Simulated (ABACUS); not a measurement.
# TiS (P-6m2) in ABACUS: reference runs

Reference runs on TiS: the cell as given and a disturbed copy.

Program: ABACUS 3.10.1. These are calculated values, not measurements. Logs are shortened: lines on timing, memory, paths and dates and some standing lists are left out, and cuts for length are marked.

**1. The crystal as given**

The structure is hexagonal, space group P-6m2 (No. 187). Conventional cell: a = 3.267 Å, b = 3.267 Å, c = 3.217 Å, α = 90.00°, β = 90.00°, γ = 120.00°. Ti (site symmetry -6m2) is surrounded by 6 S at 2.48 Å. Around S (site symmetry -6m2) lie 6 Ti at 2.48 Å.

The cell comes from a database or a generator and needn't be the stable form of this composition.

**2. Single point, PBE**

Input file INPUT:

```
INPUT_PARAMETERS
suffix              TiS
calculation         scf
basis_type          pw
pseudo_dir          ./
symmetry            1
dft_functional      pbe
ecutwfc             84
pseudo_rcut         10
nspin               1
nbands              13
ks_solver           dav
smearing_method     fd
smearing_sigma      0.00367493
scf_thr             1e-08
scf_nmax            100
mixing_type         broyden
mixing_beta         0.7
cal_force           1
cal_stress          1
kpar                4
```

Input file STRU:

```
ATOMIC_SPECIES
Ti 47.8670 Ti.upf
S 32.0600 S.upf

LATTICE_CONSTANT
1.8897261246

LATTICE_VECTORS
3.2671707815 0.0000000000 0.0000000000
-1.6335853908 2.8294528953 0.0000000000
0.0000000000 0.0000000000 3.2170621100

ATOMIC_POSITIONS
Direct

Ti
0.0
1
0.6666666667 0.3333333333 0.0000000000 1 1 1

S
0.0
1
0.0000000000 0.0000000000 0.5000000000 1 1 1
```

Input file KPT:

```
K_POINTS
0
Gamma
9 9 8 0 0 0
```

Potentials or basis: PseudoDojo NC SR 0.4.1 PBE standard, plane waves.

Started as:

```console
$ OMP_NUM_THREADS=1 mpirun -np 4 abacus > log
```

running log:

```text
ABACUS v3.10.1

               Atomic-orbital Based Ab-initio Computation at UStc

 ------------------------------------------------------------------------------------

 READING GENERAL INFORMATION
                           global_out_dir = OUT.TiS/
                           global_in_card = INPUT
                               pseudo_dir = ./
                              orbital_dir =
                                    DSIZE = 4
                                    GSIZE = 1

 READING UNITCELL INFORMATION
                                    ntype = 2
                  lattice constant (Bohr) = 1.88973
              lattice constant (Angstrom) = 1

 READING ATOM TYPE 1
                               atom label = Ti
                      L=0, number of zeta = 1
                      L=1, number of zeta = 1
                      L=2, number of zeta = 1
             number of atom for this type = 1

 READING ATOM TYPE 2
                               atom label = S
                      L=0, number of zeta = 1
                      L=1, number of zeta = 1
                      L=2, number of zeta = 1
             number of atom for this type = 1

                        TOTAL ATOM NUMBER = 2
DIRECT COORDINATES
    atom                   x                   y                   z     mag                  vx                  vy                  vz
taud_Ti1            0.6666666667        0.3333333333        0.0000000000  0.0000        0.0000000000        0.0000000000        0.0000000000
taud_S1            0.0000000000        0.0000000000        0.5000000000  0.0000        0.0000000000        0.0000000000        0.0000000000

                          Volume (Bohr^3) = 200.692
                             Volume (A^3) = 29.7395

 Lattice vectors: (Cartesian coordinate: in unit of a_0)
             +3.26717                  +0                  +0
             -1.63359            +2.82945                  +0
                   +0                  +0            +3.21706
 Reciprocal vectors: (Cartesian coordinate: in unit of 2 pi/a_0)
            +0.306075           +0.176713                  -0
                   -0           +0.353425                  -0
                   +0                  -0           +0.310843
 The esolver type has been set to : ksdft_pw

                PAO radial cut off (Bohr) = 10

 Read in pseudopotential file is Ti.upf
                     pseudopotential type = NC
          exchange-correlation functional = PBE
                 nonlocal core correction = 1
                        valence electrons = 12
                                     lmax = 2
                           number of zeta = 4
                     number of projectors = 6
                           L of projector = 0
[... 5 lines left out ...]
                PAO radial cut off (Bohr) = 10

 Read in pseudopotential file is S.upf
                     pseudopotential type = NC
          exchange-correlation functional = PBE
                 nonlocal core correction = 1
                        valence electrons = 6
                                     lmax = 2
                           number of zeta = 2
                     number of projectors = 6
                           L of projector = 0
                           L of projector = 0
                           L of projector = 1
                           L of projector = 1
                           L of projector = 2
                           L of projector = 2
     initial pseudo atomic orbital number = 14

 SETUP THE ELECTRONS NUMBER
            electron number of element Ti = 12
      total electron number of element Ti = 12
             electron number of element S = 6
       total electron number of element S = 6
            AUTOSET number of electrons:  = 18
                           occupied bands = 9
                                   NBANDS = 13
                                   NLOCAL = 18

%%%%%%%%%%%%%%%%%%%%%%%%%%%%%%%%%%%%%%%%%%%%%%%%%%%%%%%%%%%%%%%%%%%%%%%%%%%%%%%%%%%%%%%%%%%%%%%%%%%%%%%%%%
 Warning: the number of valence electrons in pseudopotential > 4 for Ti: [Ar] 3d2 4s2
 Pseudopotentials with additional electrons can yield (more) accurate outcomes, but may be less efficient.
 If you're confident that your chosen pseudopotential is appropriate, you can safely ignore this warning.
%%%%%%%%%%%%%%%%%%%%%%%%%%%%%%%%%%%%%%%%%%%%%%%%%%%%%%%%%%%%%%%%%%%%%%%%%%%%%%%%%%%%%%%%%%%%%%%%%%%%%%%%%%

 SETUP THE PLANE WAVE BASIS
 energy cutoff for charge/potential (unit:Ry) = 336
            fft grid for charge/potential = [ 40, 40, 36 ]
                        fft grid division = [ 1, 1, 1 ]
        big fft grid for charge/potential = [ 40, 40, 36 ]
                                     nbxx = 57600
                                     nrxx = 57600

 SETUP PLANE WAVES FOR CHARGE/POTENTIAL
                    number of plane waves = 20819
                         number of sticks = 877

 PARALLEL PW FOR CHARGE/POTENTIAL
     PROC   COLUMNS(POT)             PW
        1            877          20819
 --------------- sum -------------------
        1            877          20819
                            number of |g| = 1009
                                  max |g| = 30.353
                                  min |g| = 0

----------- Double Check Mixing Parameters Begin ------------
mixing_type: broyden
mixing_beta: 0.7
mixing_gg0: 1
mixing_gg0_min: 0.1
mixing_ndim: 8
----------- Double Check Mixing Parameters End ------------

 LATTICE VECTORS: (CARTESIAN COORDINATE: IN UNIT OF A0)
             +3.26717                  +0                  +0
             -1.63359            +2.82945                  +0
                   +0                  +0            +3.21706
                       right hand lattice = 1
                                   NORM_A = 3.26717
                                   NORM_B = 3.26717
[... 24 lines left out ...]
                                       S3 = 2
                                       S4 = 0
                                       S6 = 0
                              POINT GROUP = D_3h
                                       C2 = 3
                                       C3 = 2
                                       C4 = 0
                                       C6 = 0
                                       S1 = 4
                                       S3 = 2
                                       S4 = 0
                                       S6 = 0
               POINT GROUP IN SPACE GROUP = D_3h

 SETUP K-POINTS
                                    nspin = 1
                   Input type of k points = Monkhorst-Pack(Gamma)
                                   nkstot = 648
                       right hand lattice = 1
(for reciprocal lattice: )
                             BRAVAIS TYPE = 4
                     BRAVAIS LATTICE NAME = 04. Hexagonal cell
                                    ibrav = 4
                       right hand lattice = 1
(for k-lattice: )
                             BRAVAIS TYPE = 4
                     BRAVAIS LATTICE NAME = 04. Hexagonal cell
                                    ibrav = 4
                       right hand lattice = 1
                        ROTATION MATRICES = 24
                               nkstot_ibz = 60
K-POINTS REDUCTION ACCORDING TO SYMMETRY
     IBZ    DIRECT_X    DIRECT_Y    DIRECT_Z  WEIGHT  ibz2bz
       1  0.00000000  0.00000000  0.00000000  0.0015       0
       2 -0.11111111  0.11111111  0.00000000  0.0093       1
       3 -0.22222222  0.22222222  0.00000000  0.0093       2
       4 -0.33333333  0.33333333  0.00000000  0.0093       3
       5 -0.44444444  0.44444444  0.00000000  0.0093       4
       6 -0.11111111  0.22222222  0.00000000  0.0093      10
[... 22 lines left out ...]
      29 -0.44444444  0.44444444  0.25000000  0.0185     166
      30 -0.11111111  0.22222222  0.25000000  0.0185     172
[... 30 further k points ...]

                               nkstot now = 60
[... K-POINTS DIRECT COORDINATES: 60 rows ...]

           k-point number in this process = 15
       minimum distributed K point number = 15
[... stars of the k points ...]

[... K-POINTS CARTESIAN COORDINATES: 15 rows ...]

[... K-POINTS DIRECT COORDINATES: 15 rows ...]

 SETUP PLANE WAVES FOR WAVE FUNCTIONS
     energy cutoff for wavefunc (unit:Ry) = 84
              fft grid for wave functions = [ 40, 40, 36 ]
                    number of plane waves = 3415
                         number of sticks = 265

 PARALLEL PW FOR WAVE FUNCTIONS
     PROC   COLUMNS(POT)             PW
        1            265           3415
 --------------- sum -------------------
        1            265           3415

 SETUP NONLOCAL PSEUDOPOTENTIALS IN PLANE WAVE BASIS
 Ti non-local projectors:
 projector 1 L=0
 projector 2 L=0
 projector 3 L=1
 projector 4 L=1
 projector 5 L=2
 projector 6 L=2
 S non-local projectors:
 projector 1 L=0
 projector 2 L=0
 projector 3 L=1
 projector 4 L=1
 projector 5 L=2
 projector 6 L=2
      TOTAL NUMBER OF NONLOCAL PROJECTORS = 36

 Init Non-Local PseudoPotential table :
 Init Non-Local-Pseudopotential done.

                                     npwx = 2619

 Make real space PAO into reciprocal space.
       max mesh points in Pseudopotential = 1001
     dq(describe PAO in reciprocal space) = 0.01
                                    max q = 1104

 number of pseudo atomic orbitals for Ti is 4
WARNING: norm of atomic wavefunction # 3 of atomic type Ti is 0.999984, renormalized
WARNING: norm of atomic wavefunction # 4 of atomic type Ti is 0.999619, renormalized

 number of pseudo atomic orbitals for S is 2
WARNING: norm of atomic wavefunction # 2 of atomic type S is 0.999996, renormalized

 -------------------------------------------
 SELF-CONSISTENT
 -------------------------------------------
                                 init_chg = atomic

 PW ALGORITHM --------------- ION=   1  ELEC=   1--------------------------------
 Notice: Threshold on eigenvalues was too large.
 hsover_error=0.18 > DRHO=0.0452815
 Origin diag ethr = 0.01
 New diag ethr = 0.000251564

 Density error is 0.0452628678938
                          Error Threshold = 0.000251564096481
----------------------------------------------------------
     Energy           Rydberg                 eV
----------------------------------------------------------
 E_KohnSham     -140.9849989083      -1918.1993176771
 E_Harris       -142.4395829744      -1937.9899491951
 E_Fermi        1.0292704196         14.0039424896
----------------------------------------------------------
[... 63 lines left out ...]
 Density error is 3.0459469242e-09
                          Error Threshold = 4.94031148241e-10
----------------------------------------------------------
     Energy           Rydberg                 eV
----------------------------------------------------------
 E_KohnSham     -141.0030534567      -1918.4449624102
 E_KS(sigma->0) -141.0029523625      -1918.4435869520
 E_Harris       -141.0033212135      -1918.4486054282
 E_band         -9.5780323088        -130.3158150277
 E_one_elec     -39.4655506083       -536.9563629803
 E_Hartree      27.8603891989        379.0600416023
 E_xc           -23.9989272798       -326.5221568932
 E_Ewald        -105.3987625789      -1434.0237332227
 E_entropy(-TS) -0.0002021886        -0.0027509164
 E_descf        0.0000000000         0.0000000000
 E_exx          0.0000000000         0.0000000000
 E_Fermi        1.0008969821         13.6179020676
----------------------------------------------------------

 charge density convergence is achieved
 final etot is -1918.4449624 eV
 EFERMI = 13.617902068 eV

 STATE ENERGY(eV) AND OCCUPATIONS    NSPIN == 1
 1/15 kpoint (Cartesian) = 0.0000 0.0000 0.0000 (2579 pws)
       1       -43.6368     0.00308642
       2       -19.9593     0.00308642
       3       -19.7881     0.00308642
       4       -19.7881     0.00308642
       5       -2.15098     0.00308642
       6        10.4542     0.00308642
       7        10.4542     0.00308642
       8        10.8642     0.00308642
       9        11.4860     0.00308642
      10        14.9204    1.50150e-14
      11        14.9204    1.50150e-14
      12        16.2261    6.83459e-26
      13        16.2261    6.83459e-26
[... 61 lines left out ...]
 6/15 kpoint (Cartesian) = -0.034008 0.058904 0.0000 (2603 pws)
       1       -43.6299      0.0185185
       2       -19.9501      0.0185185
       3       -19.8532      0.0185185
       4       -19.8052      0.0185185
       5       -1.69154      0.0185185
       6        8.84379      0.0185185
       7        10.4020      0.0185185
       8        10.4674      0.0185185
       9        12.0063      0.0185185
      10        14.7195    5.00418e-12
      11        15.2842    6.22985e-17
      12        15.6736    2.58489e-20
      13        15.9232    1.75401e-22

[... levels at 9 further k points ...]

------------------------------------------------------------------------------------------
 TOTAL-FORCE (eV/Angstrom)
------------------------------------------------------------------------------------------
                       Ti1         0.0000000000         0.0000000000         0.0000000000
                        S1         0.0000000000         0.0000000000         0.0000000000
------------------------------------------------------------------------------------------

----------------------------------------------------------------
 TOTAL-STRESS (KBAR)
----------------------------------------------------------------
         2.3339770374         0.0000000000         0.0000000000
         0.0000000000         2.3339770373         0.0000000000
         0.0000000000        -0.0000000000         0.1992282045
----------------------------------------------------------------
 TOTAL-PRESSURE: 1.622394 KBAR

 --------------------------------------------
 !FINAL_ETOT_IS -1918.4449624101680456 eV
 --------------------------------------------
```

It took 8.1 s on 4 MPI ranks of Intel Xeon Platinum 8488C (Sapphire Rapids), shared host; peak memory 0.32 GiB.

What came out:

* Free energy: -1918.4450 eV
* Pressure: 0.2 GPa
* Band gap on the k mesh: none (metal or under the smearing width)

Stress tensor (GPa, compression positive):
```
0.23 0.00 0.00
0.00 0.23 0.00
0.00 0.00 0.02
```

**3. Single point, PBE (atoms moved at random, drawn with an rms of 0.05 Å)**

INPUT is that of step 2.

Edit STRU of step 2 so:

```diff
@@ -18,3 +18,3 @@
 1
-0.6666666667 0.3333333333 0.0000000000 1 1 1
+0.6646890000 0.3222850000 -0.0002640000 1 1 1
 
@@ -23,2 +23,2 @@
 1
-0.0000000000 0.0000000000 0.5000000000 1 1 1
+-0.0030870000 -0.0075120000 0.4919900000 1 1 1
```

KPT is that of step 2.

Potentials or basis: PseudoDojo NC SR 0.4.1 PBE standard, plane waves.

Started as:

```console
$ OMP_NUM_THREADS=1 mpirun -np 4 abacus > log
```

It took 36 s on 4 MPI ranks of Intel Xeon Platinum 8488C (Sapphire Rapids), shared host; peak memory 0.48 GiB.

It converged, with:

```yaml
Free_energy: -1918.4418 eV
Pressure: 0.2 GPa
Largest_force: 0.221 eV/Å
Band_gap_on_the_k_mesh: none (metal or under the smearing width)
```

Forces in eV/Å, atoms in the order of the input:
```
Ti  -0.092  0.097 -0.176
S    0.092 -0.097  0.176
```

Stress tensor (GPa, compression positive):
```
 0.52 -0.22  0.05
-0.22  0.05 -0.05
 0.05 -0.05  0.12
```

Levels at points of the mesh, in eV from the Fermi level:
```tsv
k point	band 5	band 6	band 7	band 8	band 9	band 10	band 11	band 12	band 13
(0.00, 0.00, 0.00)	-15.77	-3.17	-3.16	-2.78	-2.10	1.28	1.32	2.57	2.65
(0.00, 0.00, 0.50)	-14.35	-7.92	-2.68	-2.57	-0.06	-0.05	1.70	1.78	1.92
```
